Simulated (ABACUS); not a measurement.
PrP:

```
Pr P
1.0
     0.00000    2.94000    2.94000
     2.94000    0.00000    2.94000
     2.94000    2.94000    0.00000
Pr P
1 1
Direct
  0.50000 0.50000 0.50000
  0.00000 0.00000 0.00000
```

| Property | Result |
| --- | --- |
| Program | ABACUS 3.10.1 |
| Task | single point |
| Functional | PBE |
| Potentials or basis | PseudoDojo NC SR 0.4.1 PBE standard, lanthanides 3+ (f in core) |
| Cutoff | 667 eV |
| Density cutoff | 2667 eV |
| Basis | plane waves |
| k mesh | 8 × 8 × 8 |
| Occupations | fermi-dirac, width 0.05 eV |
| Spin | collinear spin, ferromagnetic start |
| Starting moments | [1.0, 1.0] μB |

On this cell: largest force zero by symmetry; net moment 0.00 μB per cell; band gap on the k mesh none (metal or under the smearing width).

The same run follows on a disturbed copy (atoms moved at random, drawn with an rms of 0.05 Å):

```
CELL_PARAMETERS angstrom
0.00000 2.94000 2.94000
2.94000 0.00000 2.94000
2.94000 2.94000 0.00000
ATOMIC_POSITIONS crystal
Pr 0.50528 0.49349 0.49360
P 0.99762 0.00765 0.97938
```

Q: What changes?

A: The energy (extrapolated to zero smearing) moves by +5.0 meV/atom; largest force 0.285 eV/Å; net moment 0.00 μB per cell; band gap on the k mesh none (metal or under the smearing width).

Forces in eV/Å, atoms in the order of the input:
```
Pr  -0.001 -0.273  0.082
P    0.001  0.273 -0.082
```

Caveats: the magnetic or orbital state may not be the lowest; all typed moments are zero, and the program then starts from 1 μB on every atom; spin-orbit coupling is left out, which moves the levels of the heavy elements; the 4f electrons are frozen in the core as for a trivalent ion, so they carry no moment and show no levels.

Cost: of two timed runs behind this (PBE single point; inputs of 2 atoms), the shorter took 11 s of wall time and the longer 64 s, on 4 MPI ranks of Intel Xeon 6975P-C (Granite Rapids). Launch command: `OMP_NUM_THREADS=1 mpirun -np 4 abacus > log`. The hosts were shared with other jobs, which can slow a run.
